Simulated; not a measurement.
**BaHg under changes of volume**

One of the cells (36.485 Å³/atom); the others are scaled copies at fixed shape and fractional positions:

```xyz
2
Lattice="4.1788 0.0000 0.0000 0.0000 4.1788 0.0000 0.0000 0.0000 4.1788" Properties=species:S:1:pos:R:3 pbc="T T T"
Hg    2.0894    2.0894    2.0894
Ba    0.0000    0.0000    0.0000
```

The cell comes from a database or a generator and needn't be the stable form of this composition.

- Program: an electronic-structure code
- Functional: PBEsol
- Dispersion: D3(BJ)
- Potentials or basis: built-in PAW
- Cutoff: 420 eV (not typed: the program's choice for these potentials)
- k mesh: 5 × 5 × 5
- Occupations: methfessel-paxton, width 0.2 eV
- Spin: spin-orbit coupling, no magnetisation

```csv
volume (Å³/atom),energy over the lowest point (meV/atom),pressure (GPa)
34.296,0.00,-2.1
35.025,10.94,-2.6
35.755,24.03,-3.1
36.485,38.99,-3.5
37.215,55.59,-3.8
37.944,73.63,-4.1
38.674,?,?
```

Problem. What does the run at 38.674 Å³/atom give?

Solution. Energy over the lowest point 92.90 meV/atom; pressure -4.3 GPa.

Worked out: A Birch-Murnaghan fit of order 3 (a polynomial in V^(-2/3)) to the other rows has no minimum within the range. It gives 92.96 meV/atom at 38.674 Å³/atom, against the run's 92.90, and -dE/dV = -4.4 GPa, against -4.3.

Energies are extrapolated to zero smearing.

Caveats: pairwise dispersion overbinds metals, which lowers pressure and volume; the PAW data sets come from PBE, with cores solved anew for the run's functional, which leaves a small shift of forces and pressure.

Timing: 7 timed runs behind this (PBEsol+D3(BJ) single point with spin-orbit coupling; inputs of 2 atoms) took 5.3 to 9 s of wall time each (median 6.1 s), on one thread of Intel Xeon at 2.3 GHz. Launch command: `dft run input.yaml --threads 1 --pin off --max-ram 3584MiB --backend cpu --events-out ev --progress --plain --runs-dir out`. The hosts were shared, so the times are rough. The program was a development build.
